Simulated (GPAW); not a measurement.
Runs of GPAW 26.7.0 on Mg. The typed cell holds 1 atom: a = 2.955 Å, b = 3.281 Å, c = 3.144 Å, α = 89.44°, β = 100.10°, γ = 126.22°. This isn't the form of Mg at room conditions, which is hcp.

```csv
task,level,potentials or basis,cell,k mesh,smearing,maxiter,eigensolver,optimizer,fmax,max steps,other keys,gap on the mesh (eV),pressure (GPa)
single point,RPBE+D4,"the program's PAW data sets (release 1.2.1) made for this functional, pw","cell sheared at random, sigma 0.1, atoms nudged by 0.01 Å",11 × 10 × 9,fermi-dirac 0.05 eV,50,ppcg,-,-,-,"several, not listed",none,1.6
relaxation of cell and atoms,BLYP+D3(BJ),"PAW data sets generated in the run's folder for this functional, pw","relaxed to 20 GPa from: cell sheared at random, sigma 0.1, atoms nudged by 0.01 Å",10 × 9 × 7,fermi-dirac 0.05 eV,150,davidson,FIRE,0.02 eV/Å,60,-,none,20.0
density of states,AM05,"PAW data sets generated in the run's folder for this functional, pw","cell sheared at random, sigma 0.1, atoms nudged by 0.01 Å",11 × 10 × 9,fermi-dirac 0.05 eV,150,-,-,-,-,-,none,1.9
single point,PBE+D3(BJ)+ATM,"GPAW PAW data sets (gpaw-data 1.2.1), pw","cell sheared at random, sigma 0.1, atoms nudged by 0.01 Å",11 × 10 × 9,fermi-dirac 0.1 eV,100,-,-,-,-,"several, not listed",none,1.0
single point,PBE,"GPAW PAW data sets (gpaw-data 1.2.1), pw","cell sheared at random, sigma 0.1, atoms nudged by 0.01 Å",11 × 10 × 9,fermi-dirac 0.05 eV,150,-,-,-,-,-,none,(a)
```

Alike in all rows: no spin polarisation; cutoff (eV) 800.

Problem. Estimate the missing entries.

Solution. (a) 2.6.

Caveats: pairwise dispersion overbinds metals, which lowers pressure and volume (some runs); the real-space grid changes only in steps as the cell moves (some runs).

A gap of «none» marks a metal or a gap under the smearing width.

Time and hardware: 5 timed runs behind this needed 82 s to 32 min of wall time each (median 2.4 min), on one thread of Arm Neoverse V2. Among them: PBE single point, 82 s; RPBE+D4 single point, 2 min; BLYP+D3(BJ) cell relaxation, 32 min. Each time covers all that its run computed. The hosts were shared with other jobs, which can slow a run.
